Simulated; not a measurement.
# Fixed-spin-moment curve of BaCo2As2

These are results of DFT PBEsol, scalar-relativistic, plane waves, PAW, not measurements.

```
CELL_PARAMETERS angstrom
-2.00097 2.00097 6.19561
2.00097 -2.00097 6.19561
2.00097 2.00097 -6.19561
ATOMIC_POSITIONS crystal
Ba 0.00000 0.00000 0.00000
Co 0.75000 0.25000 0.50000
Co 0.25000 0.75000 0.50000
As 0.65708 0.65708 0.00000
As 0.34292 0.34292 0.00000
```

* plane-wave cutoff: 420 eV
* Γ-centred k-mesh: 12×12×12
* occupation rule: Gaussian smearing, 0.1 eV

The total moment of the cell is held at each value, at fixed atoms.

Site moments are spin moments in atom-centred spheres that scale with the neighbour distance.

```tsv
held moment (μB/cell)	E above lowest (meV/atom)	P (GPa)	site moments (μB)
0.00	12.0	-3.5	none over 0.05
1.00	0.0	-3.3	Co +0.50 (×2)
2.00	?	?	?
3.00	83.3	-1.0	Ba +0.10, Co +1.18 (×2)
4.00	?	?	?
5.00	?	?	?
6.00	512.6	6.5	Ba +0.22, Co +2.03 (×2), As +0.23 (×2)
7.00	802.5	9.3	Ba +0.33, Co +2.22 (×2), As +0.30 (×2)
8.00	1204.8	12.4	Ba +0.45, Co +2.38 (×2), As +0.36 (×2)
```

Fill in the withheld rows.

The withheld rows:

```json
{"held moment (μB/cell)": "2.00", "E above lowest (meV/atom)": "20.0", "P (GPa)": "-2.5", "site moments (μB)": "Ba +0.06, Co +0.84 (×2)"}
{"held moment (μB/cell)": "4.00", "E above lowest (meV/atom)": "179.2", "P (GPa)": "1.0", "site moments (μB)": "Ba +0.14, Co +1.50 (×2), As +0.09 (×2)"}
{"held moment (μB/cell)": "5.00", "E above lowest (meV/atom)": "316.3", "P (GPa)": "3.5", "site moments (μB)": "Ba +0.17, Co +1.78 (×2), As +0.15 (×2)"}
```

Cost: 9 runs of about 21 core-minutes in all, on Arm Neoverse V1 (shared hosts).